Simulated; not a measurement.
Set up this calculation, as an ASE script.

| Property | Result |
| --- | --- |
| Task | density of states |
| Functional | PBEsol |
| Potentials or basis | NC or PseudoDojo by element |
| Cutoff | 1143 eV |
| Density cutoff | 4572 eV |
| k mesh | 6 × 6 × 6 |
| Occupations | tetrahedron |
| Spin | no spin polarisation |
| Driver | chain |

The structure of InAs lies in POSCAR:

```
InAs
1.0
   -0.0111300000      2.8884110000      3.0427950000
    3.0390760000     -0.0248320000      3.0564970000
    3.0674340000      2.9304710000     -0.0531900000
In As
1 1
Direct
    0.0000000000      0.0000000000      0.0000000000
    0.7500000000      0.7500000000      0.7500000000
```

The cell isn't the ideal one: cell strained at random at fixed volume.

The input as run:

run.py

```python
import json

import ase.io
import numpy as np

import dft as az

atoms = ase.io.read("POSCAR", format="vasp")

calculation = (
    az.Crystal.from_ase(atoms)
    .calculation()
    .kpoints(6, 6, 6)
    .functional("pbesol")
    .pseudopotentials(kind="nc")
    .scf(extra_bands=6)
    .occupations(method="tetrahedron")
    .density_of_states(energy_step=0.05, projected=False, nscf_kmesh=(9, 9, 9))
    .forces()
    .stress()
)
outcome = calculation.run(threads=2, events_out="events.jsonl")

report = outcome.report
for line in open("events.jsonl"):
    event = json.loads(line)
    if event["event"] == "scf_iter":
        d = event["data"]
        print(f"SCF {d['iter']:3d}  HF = {d['harris_foulkes_ev']:.6f} eV  dr2 = {d['dr2_ev']:.2e} eV")
    elif event["event"] in ("relax_step", "md_step"):
        d = event["data"]
        print(f"{event['event']} {d['step']:3d}  E = {d['lagrangian_ev']:.6f} eV")
np.set_printoptions(precision=5, suppress=True, linewidth=110)
print("converged:", report["converged"], "after", report["n_iterations"], "iterations")
print(f"free energy {report['free_energy_ev']:.6f} eV, Fermi level {report['fermi_energy_ev']:.4f} eV")
for key in ("band_edges_ev", "magnetization_mub", "site_moments_mub", "site_moments_nc_mub", "forces_ev_ang",
                "stress_gpa"):
    if report.get(key) is not None:
        print(key, np.array(report[key]), sep="\n")
```

Potentials or basis: NC or PseudoDojo by element.

Run with:

```sh
$ python run.py
```

Results of the run:

```
Pressure               : 1.7 GPa
Largest force          : 0.219 eV/Å
Band gap on the k mesh : 0.20 eV, direct
```

Caveat: spin-orbit coupling is left out, which moves the levels of the heavy elements; with tetrahedron occupations forces and stress needn't match the slope of the energy.

Wall time 41 s on 2 threads of Arm Neoverse V1, on a shared host, peak memory 1.1 GiB.
